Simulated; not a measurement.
# Si2Mo: a relaxation

Aim: a sound relaxation of Si2Mo. The structure is shown as the input types it.

Program: an electronic-structure code. Level of theory: DFT, PBE, PAW with the program's default frozen-core files, scalar-relativistic. These are calculated values, not measurements.

## (1) The system as given

The structure is tetragonal, space group I4/mmm (No. 139). The conventional cell has a = 3.204 Å, b = 3.204 Å, c = 7.816 Å, α = 90.00°, β = 90.00°, γ = 90.00°. Si (site symmetry 4mm) has 5 Si at 2.57 to 2.63 Å and 5 Mo at 2.61 to 2.62 Å in its first shell of neighbours. Mo (site symmetry 4/mmm) is surrounded by 10 Si at 2.61 to 2.62 Å.

Structure file:

```xyz
3
Lattice="-1.6021 1.6021 3.9081 1.6021 -1.6021 3.9081 1.6021 1.6021 -3.9081" Properties=species:S:1:pos:R:3 pbc="T T T"
Si    0.0000    0.0000    5.1944
Si    0.0000    0.0000    2.6218
Mo    0.0000    0.0000    0.0000
```

## (2) Running it

Input file input.yaml:

```yaml
crystal:
  lattice:
    - [-1.6021322798, 1.6021322798, 3.9080959821]
    - [1.6021322798, -1.6021322798, 3.9080959821]
    - [1.6021322798, 1.6021322798, -3.9080959821]
  atoms:
    - { symbol: Si, position: [0.66457063, 0.66457063, 0.0] }
    - { symbol: Si, position: [0.33542937, 0.33542937, 0.0] }
    - { symbol: Mo, position: [0.0, 0.0, 0.0] }
kpoints:
  mp_grid: { grid: [16, 16, 16] }
scf:
  occupations: { method: fermi_dirac, width: 0.05 }
  mixing: { algorithm: anderson, beta: 1.5, ndim: 1, preconditioner: none }
  max_iter: 50
hamiltonian:
  xc: pbe
  pseudopotentials: { kind: paw }
output:
  forces: true
  stress: true
relax:
  f_tol: 0.01
  max_steps: 30
  cell: { stress_tol: 0.05, fix: [volume] }
```

Run with:

```
> dft run input.yaml --threads 1 --pin off --max-ram 3072MiB --backend cpu --events-out ev --progress --plain --runs-dir out
```

What happens when this is run?

Nothing was computed: the input was turned down at the start. Its message: «invalid value for `scf.mixing.beta`: must be finite and in (0, 1]; got 1.5»

The program checks this value's range before starting, and it fails the check.

Fix: choose a value inside the allowed range.

The run behind this (3 atoms in its input) lasted 0.04 s of wall time on one thread of Arm Neoverse N1. The host was shared with other jobs. The program was a development build.
